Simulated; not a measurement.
**TiCo: the effect of functional**

The system is TiCo.

```
Co Ti
1.0
     3.04468    0.00000    0.00000
     0.00000    3.04468    0.00000
     0.00000    0.00000    3.04468
Co Ti
1 1
Direct
  0.50000 0.50000 0.50000
  0.00000 0.00000 0.00000
```

The cell comes from a database or a generator and needn't be the stable form of this composition.

The cell isn't the ideal one: volume scaled by 1.06.

Alike in all runs:

- Program: an electronic-structure code
- Task: single point
- Potentials or basis: all-electron LAPW, scalar-relativistic
- Basis error allowed: 0.001 eV/atom
- k mesh: 9 × 9 × 9
- Occupations: fermi-dirac, width 0.05 eV
- Spin: collinear spin, ferromagnetic start
- Starting moments: [2.0, 1.0] μB

| functional | cutoff | pressure (GPa) | moment (μB) |
| --- | --- | --- | --- |
| LDA | 267 eV (chosen from the basis error) | -21.9 | 0.56 |
| PBEsol | 267 eV (chosen from the basis error) | ? | ? |
| r2SCAN | 268 eV (chosen from the basis error) | -7.6 | 0.87 |

Q: What does the run with functional PBEsol give?

A: Pressure -15.5 GPa; moment 0.85 μB.

Caveats: the starting moments weren't kept (some runs).

Wall times with 2 atoms in the input: LDA single point, 3.8 s; PBEsol single point, 4 s; r2SCAN single point, 12 s. They ran on 2 threads of AMD EPYC 9R45 (Zen 5). This isn't a like-for-like benchmark. The hosts were shared with other jobs. The program was a development build.
